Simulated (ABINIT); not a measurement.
# TaC (Fm-3m) in ABINIT: a series of runs

The runs below take TaC through projected density of states, with PBE+U.

Program: ABINIT 10.8.3 (patched build). These are calculated values, not measurements. Logs are shortened: lines on timing, memory, paths and dates and some standing lists are left out, and cuts for length are marked. The log counts tension as positive stress, the text compression.

**1. The crystal as given**

Symmetry: Fm-3m, No. 225, cubic system. The conventional cell has a = 4.446 Å, b = 4.446 Å, c = 4.446 Å, α = 90.00°, β = 90.00°, γ = 90.00°. Around Ta (site symmetry m-3m) lie 6 C at 2.22 Å. Around C (site symmetry m-3m) lie 6 Ta at 2.22 Å.

**2. Projected density of states, PBE+U**

Contents of run.abi:

```
# Datasets: ground state, then fixed potential
ndtset 2

# Pseudopotentials
pp_dirpath "./"
pseudos "Ta.GGA_PBE-JTH.xml, C.GGA_PBE-JTH.xml"

# Structure
acell 3*1.0 Angstrom
rprim
     0.0000000000     2.2230000000     2.2230000000
     2.2230000000     0.0000000000     2.2230000000
     2.2230000000     2.2230000000     0.0000000000
ntypat 2
znucl 73 6
natom 2
typat 1 2
xcart
     0.0000000000     0.0000000000     0.0000000000
     2.2230000000     2.2230000000     2.2230000000 Angstrom

# Plane-wave basis
ecut 517.016339 eV
pawecutdg 38.0
pawxcdev 0

# Exchange and correlation
ixc 11

# Bands and occupations
occopt 3
tsmear 0.00183747

# DFT+U
usepawu 1
lpawu 2 -1
upawu 4.0 0.0 eV
jpawu 0.0 0.0 eV

# SCF cycle
nstep 100

# Output
iomode 3
prtwf 0
prteig 0
prtebands 0
enunit 2
prtden1 1
prtvha1 1
prtvclmb1 1
prtpot1 1

# Dataset 1
kptopt1 1
ngkpt1 10 10 10
nshiftk1 1
shiftk1 0.0 0.0 0.0
nband1 13
tolvrs1 1.0e-9

# Dataset 2: density of states
iscf2 -3
getden2 1
nband2 17
nbdbuf2 4
tolwfr2 1.0e-10
kptopt2 1
ngkpt2 14 14 14
nshiftk2 1
shiftk2 0.0 0.0 0.0
prtdos2 3
dosdeltae2 0.02 eV
natsph 2
iatsph 1 2
```

Potentials or basis: JTH PAW PBE v2.0.

Run with:

```sh
$ abinit run.abi > log 2>&1
```

run.abo:

```text
.Version 10.8.3 of ABINIT
 DATASET    1 : space group Fm -3 m (#225); Bravais cF (face-center cubic)
================================================================================
 Values of the parameters that define the memory need for DATASET  1.
     intxc =       0    ionmov =       0      iscf =      17    lmnmax =      18
     lnmax =       6     mgfft =      24  mpssoang =       3    mqgrid =    3001
     natom =       2  nloc_mem =       2    nspden =       1   nspinor =       1
    nsppol =       1      nsym =      48    n1xccc =       1    ntypat =       2
    occopt =       3   xclevel =       2
       mpw =         600          nfft =       13824          nkpt =          47
 PAW method is used; the additional fine FFT grid is defined by:
   mgfftf=        36    nfftf =     46656
================================================================================
================================================================================

 DATASET    2 : space group Fm -3 m (#225); Bravais cF (face-center cubic)
================================================================================
 Values of the parameters that define the memory need for DATASET  2.
     intxc =       0    ionmov =       0      iscf =      -3    lmnmax =      18
     lnmax =       6     mgfft =      24  mpssoang =       3    mqgrid =    3001
     natom =       2  nloc_mem =       2    nspden =       1   nspinor =       1
    nsppol =       1      nsym =      48    n1xccc =       1    ntypat =       2
    occopt =       3   xclevel =       2
       mpw =         598          nfft =       13824          nkpt =         104
 PAW method is used; the additional fine FFT grid is defined by:
   mgfftf=        36    nfftf =     46656
================================================================================
================================================================================

--------------------------------------------------------------------------------
------------- Echo of variables that govern the present computation ------------
--------------------------------------------------------------------------------
 -outvars: echo values of preprocessed input variables --------
            acell      1.8897261259E+00  1.8897261259E+00  1.8897261259E+00 Bohr
              amu      1.80947900E+02  1.20110000E+01
        dosdeltae1     0.00000000E+00 Hartree
        dosdeltae2     7.34986444E-04 Hartree
             ecut      1.90000000E+01 Hartree
           enunit           2
           getden1          0
           getden2          1
           iatsph2       1    2
             iscf1         17
             iscf2         -3
                       outvar_i_n : Printing only first  50 k-points.
              ixc          11
           jdtset        1    2
                       outvar_i_n : Printing only first  50 k-points.
         kptrlatt1      10    0    0      0   10    0      0    0   10
         kptrlatt2      14    0    0      0   14    0      0    0   14
          kptrlen1     5.94091485E+01
          kptrlen2     8.31728079E+01
[... 385 lines left out ...]

 ----iterations are completed or convergence reached----

 Mean square residual over all n,k,spin=   48.945E-12; max=  99.797E-12
 reduced coordinates (array xred) for    2 atoms
       0.000000000000      0.000000000000      0.000000000000
       0.500000000000      0.500000000000      0.500000000000

 cartesian coordinates (angstrom) at end:
    1      0.00000000000000     0.00000000000000     0.00000000000000
    2      2.22300000000000     2.22300000000000     2.22300000000000
 length scales=  1.889726125908  1.889726125908  1.889726125908 bohr
              =  1.000000000000  1.000000000000  1.000000000000 angstroms
 Eigenvalues (hartree) for nkpt= 104  k points:
 kpt#   1, nband= 17, wtk=  0.00036, kpt=  0.0000  0.0000  0.0000 (reduced coord)
  -2.36107   -1.11839   -1.11839   -1.11839   -0.35729    0.15978    0.15978    0.15978
   0.17509    0.17509    0.17509    0.23322    0.23322    0.43299    0.55134    1.08291
   1.08291
      occupation numbers for kpt#   1
   2.00000    2.00000    2.00000    2.00000    2.00000    2.00000    2.00000    2.00000
   2.00000    2.00000    2.00000    0.00000    0.00000    0.00000    0.00000    0.00000
   0.00000
 prteigrs : prtvol=0 or 1, do not print more k-points.

 Eigenvalues (   eV  ) for nkpt= 104  k points:
 kpt#   1, nband= 17, wtk=  0.00036, kpt=  0.0000  0.0000  0.0000 (reduced coord)
 -64.24788  -30.43306  -30.43306  -30.43306   -9.72224    4.34772    4.34772    4.34772
   4.76447    4.76447    4.76447    6.34628    6.34628   11.78220   15.00269   29.46737
  29.46740
 prteigrs : prtvol=0 or 1, do not print more k-points.

--- !EnergyTerms
iteration_state     : {dtset: 2, }
comment             : Components of total free energy in Hartree
kinetic             :  9.22728633330410E+00
hartree             :  7.54971338947177E+00
xc                  : -1.03519627496708E+01
Ewald energy        : -5.72222969896770E+01
psp_core            :  9.31978355511556E+00
local_psp           : -7.98385415291755E+00
PAW spherical_terms : -1.51802244319740E+01
internal            : -6.46415550463478E+01
'-kT*entropy'       : -2.73495571618287E-04
total_energy        : -6.46418285419195E+01
total_energy_eV     : -1.75899376410065E+03
...

--- !EnergyTermsDC
iteration_state     : {dtset: 2, }
comment             : '"Double-counting" decomposition of free energy'
band_energy         : -1.17661991050930E+01
Ewald energy        : -5.72222969896770E+01
psp_core            :  9.31978355511556E+00
xc_dc               : -1.16068097266133E+01
PAW spherical_terms :  6.63469853614942E+00
internal            : -6.46408237301183E+01
'-kT*entropy'       : -2.73495571618287E-04
total_energy_dc     : -6.46410972256899E+01
total_energy_dc_eV  : -1.75897386397226E+03
...

--- !EnergyTermsWithPAWCore
iteration_state     : {dtset: 2, }
comment             : 'Components of total free energy, including PAW core contributions'
Total energy        : -1.56429442464471E+04
Total energy DC     : -1.56429435151309E+04
Total energy (eV)   : -4.25666197914418E+05
Total energy DC (eV): -4.25666178014290E+05
...

== END DATASET(S) ==============================================================
================================================================================

 -outvars: echo values of variables after computation  --------
            acell      1.8897261259E+00  1.8897261259E+00  1.8897261259E+00 Bohr
           etotal1    -6.4641522228E+01
           etotal2    -6.4641522228E+01
            fcart1    -0.0000000000E+00 -0.0000000000E+00 -0.0000000000E+00
                      -0.0000000000E+00 -0.0000000000E+00 -0.0000000000E+00
            rprim      0.0000000000E+00  2.2230000000E+00  2.2230000000E+00
                       2.2230000000E+00  0.0000000000E+00  2.2230000000E+00
                       2.2230000000E+00  2.2230000000E+00  0.0000000000E+00
           strten1    -6.0234720821E-04 -6.0234720821E-04 -6.0234720821E-04
                       0.0000000000E+00  0.0000000000E+00  0.0000000000E+00
           xangst      0.0000000000E+00  0.0000000000E+00  0.0000000000E+00
                       2.2230000000E+00  2.2230000000E+00  2.2230000000E+00
             xred      0.0000000000E+00  0.0000000000E+00  0.0000000000E+00
                       5.0000000000E-01  5.0000000000E-01  5.0000000000E-01
 Calculation completed.
```

Run time: 59 s. Hardware: 1 thread of Arm Neoverse V2, shared host; peak memory 0.12 GiB.

Results:

- Free energy: -1758.9854 eV
- Pressure: 17.7 GPa
- Band gap on the k mesh: none (metal or under the smearing width)
- Valence electrons inside the program's atomic spheres: Ta 10.62; C 2.53

Levels at points of the mesh, in eV from the Fermi level:
```
           k point  band 7  band 8  band 9  band 10  band 11  band 12
(0.00, 0.00, 0.00)   -1.22   -1.22   -0.80    -0.80    -0.80     0.78
(0.50, 0.00, 0.00)   -5.60   -5.60    3.01     3.01     3.80     4.85
(0.50, 0.50, 0.00)   -4.60   -2.15   -2.15     2.81     4.47     4.47
```

States per cell in windows of 0.5 eV (zero at the Fermi level; states under -8 eV left out):
| from (eV) | total | Ta1 d | C2 p | Ta1 p | Ta1 s | C2 s | Ta1 f |
| --- | --- | --- | --- | --- | --- | --- | --- |
| -8.0 | 0.24 | 0.04 | 0.04 | 0.01 | 0.03 | 0.01 | 0.00 |
| -7.5 | 0.38 | 0.07 | 0.08 | 0.01 | 0.04 | 0.01 | 0.00 |
| -7.0 | 0.41 | 0.07 | 0.09 | 0.02 | 0.03 | 0.01 | 0.00 |
| -6.5 | 0.37 | 0.07 | 0.08 | 0.02 | 0.02 | 0.01 | 0.00 |
| -6.0 | 0.23 | 0.04 | 0.05 | 0.02 | 0.01 | 0.00 | 0.00 |
| -5.5 | 1.62 | 0.41 | 0.38 | 0.11 | 0.00 | 0.01 | 0.00 |
| -5.0 | 1.21 | 0.38 | 0.30 | 0.04 | 0.00 | 0.00 | 0.01 |
| -4.5 | 0.60 | 0.18 | 0.15 | 0.02 | 0.00 | 0.00 | 0.01 |
| -4.0 | 0.38 | 0.11 | 0.10 | 0.01 | 0.00 | 0.00 | 0.01 |
| -3.5 | 0.27 | 0.07 | 0.08 | 0.01 | 0.00 | 0.00 | 0.01 |
| -3.0 | 0.16 | 0.04 | 0.05 | 0.01 | 0.00 | 0.00 | 0.00 |
| -2.5 | 0.09 | 0.02 | 0.03 | 0.00 | 0.00 | 0.00 | 0.00 |
| -2.0 | 0.16 | 0.04 | 0.04 | 0.01 | 0.00 | 0.00 | 0.00 |
| -1.5 | 0.21 | 0.08 | 0.04 | 0.01 | 0.00 | 0.00 | 0.01 |
| -1.0 | 0.26 | 0.12 | 0.04 | 0.00 | 0.00 | 0.00 | 0.01 |
| -0.5 | 0.28 | 0.13 | 0.04 | 0.00 | 0.00 | 0.00 | 0.01 |
| 0.0 | 0.32 | 0.16 | 0.04 | 0.00 | 0.00 | 0.00 | 0.01 |
| 0.5 | 0.38 | 0.20 | 0.05 | 0.00 | 0.00 | 0.00 | 0.01 |
| 1.0 | 0.45 | 0.25 | 0.05 | 0.00 | 0.01 | 0.00 | 0.01 |
| 1.5 | 0.41 | 0.24 | 0.04 | 0.00 | 0.00 | 0.01 | 0.01 |
| 2.0 | 0.56 | 0.35 | 0.05 | 0.00 | 0.01 | 0.01 | 0.01 |
| 2.5 | 0.79 | 0.54 | 0.06 | 0.00 | 0.01 | 0.01 | 0.01 |
| 3.0 | 0.86 | 0.59 | 0.07 | 0.00 | 0.01 | 0.01 | 0.01 |
| 3.5 | 0.85 | 0.57 | 0.09 | 0.00 | 0.02 | 0.01 | 0.01 |
| 4.0 | 0.90 | 0.65 | 0.07 | 0.01 | 0.02 | 0.01 | 0.01 |
| 4.5 | 0.36 | 0.22 | 0.04 | 0.01 | 0.01 | 0.01 | 0.01 |
| 5.0 | 0.35 | 0.19 | 0.04 | 0.01 | 0.02 | 0.01 | 0.01 |
| 5.5 | 0.35 | 0.17 | 0.04 | 0.01 | 0.02 | 0.02 | 0.01 |
| 6.0 | 0.35 | 0.15 | 0.04 | 0.01 | 0.01 | 0.02 | 0.01 |
| 6.5 | 0.53 | 0.23 | 0.05 | 0.02 | 0.03 | 0.05 | 0.01 |
| 7.0 | 0.54 | 0.23 | 0.04 | 0.02 | 0.03 | 0.07 | 0.01 |
| 7.5 | 0.63 | 0.24 | 0.06 | 0.04 | 0.02 | 0.07 | 0.02 |

Eigenvalues of the final occupation matrices:
```csv
site,spin,trace,eigenvalues
atom 1,1,0.99,0.18 0.18 0.18 0.22 0.22
```

Caveat: U without spin polarisation on a metal has little footing; the U is typed as a test and isn't derived for this compound.

**3. Projected density of states, PBE+U**

Edit run.abi of step 2 so:

```diff
@@ -36,3 +36,3 @@
 lpawu 2 -1
-upawu 4.0 0.0 eV
+upawu 6.0 0.0 eV
 jpawu 0.0 0.0 eV
```

Potentials or basis: JTH PAW PBE v2.0.

Run with:

```sh
$ abinit run.abi > log 2>&1
```

run.abo:

```text
.Version 10.8.3 of ABINIT
 DATASET    1 : space group Fm -3 m (#225); Bravais cF (face-center cubic)
================================================================================
 Values of the parameters that define the memory need for DATASET  1.
     intxc =       0    ionmov =       0      iscf =      17    lmnmax =      18
     lnmax =       6     mgfft =      24  mpssoang =       3    mqgrid =    3001
     natom =       2  nloc_mem =       2    nspden =       1   nspinor =       1
    nsppol =       1      nsym =      48    n1xccc =       1    ntypat =       2
    occopt =       3   xclevel =       2
       mpw =         600          nfft =       13824          nkpt =          47
 PAW method is used; the additional fine FFT grid is defined by:
   mgfftf=        36    nfftf =     46656
================================================================================
================================================================================

[... 485 lines left out ...]
comment             : 'Components of total free energy, including PAW core contributions'
Total energy        : -1.56428869145564E+04
Total energy DC     : -1.56428863195059E+04
Total energy (eV)   : -4.25664637834197E+05
Total energy DC (eV): -4.25664621642046E+05
...

== END DATASET(S) ==============================================================
================================================================================

 -outvars: echo values of variables after computation  --------
            acell      1.8897261259E+00  1.8897261259E+00  1.8897261259E+00 Bohr
           etotal1    -6.4584289403E+01
           etotal2    -6.4584289403E+01
            fcart1    -0.0000000000E+00 -0.0000000000E+00 -0.0000000000E+00
                      -0.0000000000E+00 -0.0000000000E+00 -0.0000000000E+00
            rprim      0.0000000000E+00  2.2230000000E+00  2.2230000000E+00
                       2.2230000000E+00  0.0000000000E+00  2.2230000000E+00
                       2.2230000000E+00  2.2230000000E+00  0.0000000000E+00
           strten1    -8.0216415980E-04 -8.0216415980E-04 -8.0216415980E-04
                       0.0000000000E+00  0.0000000000E+00  0.0000000000E+00
           xangst      0.0000000000E+00  0.0000000000E+00  0.0000000000E+00
                       2.2230000000E+00  2.2230000000E+00  2.2230000000E+00
             xred      0.0000000000E+00  0.0000000000E+00  0.0000000000E+00
                       5.0000000000E-01  5.0000000000E-01  5.0000000000E-01
 Calculation completed.
```

It took 60 s on 1 thread of Arm Neoverse V2, shared host; peak memory 0.12 GiB.

Results:

* Free energy: -1757.4280 eV
* Pressure: 23.6 GPa
* Band gap on the k mesh: none (metal or under the smearing width)
* Valence electrons inside the program's atomic spheres: Ta 10.57; C 2.55

Levels at points of the mesh, in eV from the Fermi level:
```csv
k point,band 5,band 6,band 7,band 8,band 9,band 10,band 11,band 12,band 13
"(0.00, 0.00, 0.00)",-15.54,-1.17,-1.17,-1.17,-0.98,-0.98,-0.98,0.82,0.82
"(0.50, 0.00, 0.00)",-10.98,-9.31,-5.66,-5.66,3.13,3.13,3.82,4.55,10.06
"(0.50, 0.50, 0.00)",-13.09,-5.37,-4.62,-2.36,-2.36,2.89,4.63,4.63,6.27
```

States per cell in windows of 1 eV (zero at the Fermi level; states under -8 eV left out):
| from (eV) | total | Ta1 d | C2 p | Ta1 p | Ta1 s | C2 s | Ta1 f |
| --- | --- | --- | --- | --- | --- | --- | --- |
| -8.0 | 0.68 | 0.11 | 0.14 | 0.02 | 0.07 | 0.02 | 0.00 |
| -7.0 | 0.72 | 0.12 | 0.16 | 0.04 | 0.05 | 0.02 | 0.01 |
| -6.0 | 2.13 | 0.51 | 0.51 | 0.15 | 0.01 | 0.01 | 0.01 |
| -5.0 | 1.64 | 0.49 | 0.42 | 0.05 | 0.01 | 0.01 | 0.02 |
| -4.0 | 0.61 | 0.15 | 0.18 | 0.02 | 0.00 | 0.00 | 0.01 |
| -3.0 | 0.24 | 0.05 | 0.08 | 0.01 | 0.00 | 0.00 | 0.01 |
| -2.0 | 0.37 | 0.13 | 0.08 | 0.01 | 0.00 | 0.00 | 0.01 |
| -1.0 | 0.53 | 0.24 | 0.07 | 0.01 | 0.01 | 0.00 | 0.01 |
| 0.0 | 0.69 | 0.35 | 0.08 | 0.00 | 0.01 | 0.01 | 0.02 |
| 1.0 | 0.84 | 0.47 | 0.08 | 0.00 | 0.01 | 0.01 | 0.02 |
| 2.0 | 1.27 | 0.81 | 0.11 | 0.01 | 0.01 | 0.01 | 0.02 |
| 3.0 | 1.72 | 1.18 | 0.15 | 0.01 | 0.03 | 0.01 | 0.02 |
| 4.0 | 1.45 | 1.02 | 0.12 | 0.01 | 0.03 | 0.02 | 0.01 |
| 5.0 | 0.73 | 0.38 | 0.08 | 0.02 | 0.04 | 0.03 | 0.01 |
| 6.0 | 0.93 | 0.39 | 0.09 | 0.04 | 0.05 | 0.08 | 0.02 |
| 7.0 | 1.20 | 0.45 | 0.11 | 0.07 | 0.05 | 0.13 | 0.03 |

Eigenvalues of the final occupation matrices:
| site | spin | trace | eigenvalues |
| --- | --- | --- | --- |
| atom 1 | 1 | 0.95 | 0.17 0.17 0.17 0.22 0.22 |

Caveat: U without spin polarisation on a metal has little footing; the U is typed as a test and isn't derived for this compound.

[end of part 1 of 2]
